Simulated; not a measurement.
# Notes on Na₃PS₄

```xyz
16
Lattice="6.9306 0.0000 0.0000 0.0000 6.9306 0.0000 0.0000 0.0000 7.0546" Properties=species:S:1:pos:R:3 pbc="T T T"
Na    0.0000    3.4653    3.0201
Na    3.4653    0.0000    4.0345
Na    3.4653    0.0000    0.5072
Na    0.0000    3.4653    6.5473
Na    0.0000    0.0000    0.0000
Na    3.4653    3.4653    3.5273
P     0.0000    0.0000    3.5273
P     3.4653    3.4653    0.0000
S     2.1768    2.3943    1.1714
S     2.3943    4.7537    5.8831
S     4.7537    4.5363    1.1714
S     4.5363    2.1768    5.8831
S     5.6421    1.0710    2.3559
S     5.8596    5.6421    4.6987
S     1.2885    5.8596    2.3559
S     1.0710    1.2885    4.6987
```

Level: PBE, no spin polarisation; 420 eV; 4×4×4 Γ-centred mesh; fermi-dirac occupations (width 0.1 eV); the program, fixed geometry.

Is there a gap, and of what kind?

The gap is 2.35 eV, direct at the points sampled.

Give the Bader charges.

Bader charges in e: Na +0.85, P +1.43, S -0.99. In the mean P gives up most and S takes most.

Where is the largest force?

The largest is on S12 (and as large on other atoms): 0.50 eV/Å, components (0.22, -0.35, -0.29). It makes 174° with the line to a nearest neighbour, P8 at 2.04 Å, pointing away from it.

What is the character of the valence top and the conduction bottom?

Within 0.7 eV of the edges, the states project mainly on S p (98 %) below the gap and on S p (46 %) and P s (29 %) above it.

What does the stress say?

The pressure is 2.1 GPa (compression positive), so with the atoms held at these fractions the cell would first expand.

Origin: a database entry at a rescaled volume.

Timing: the run behind this (16 atoms in its input) took 3.2 min of wall time on one thread (processor not recorded). The program was a development build.
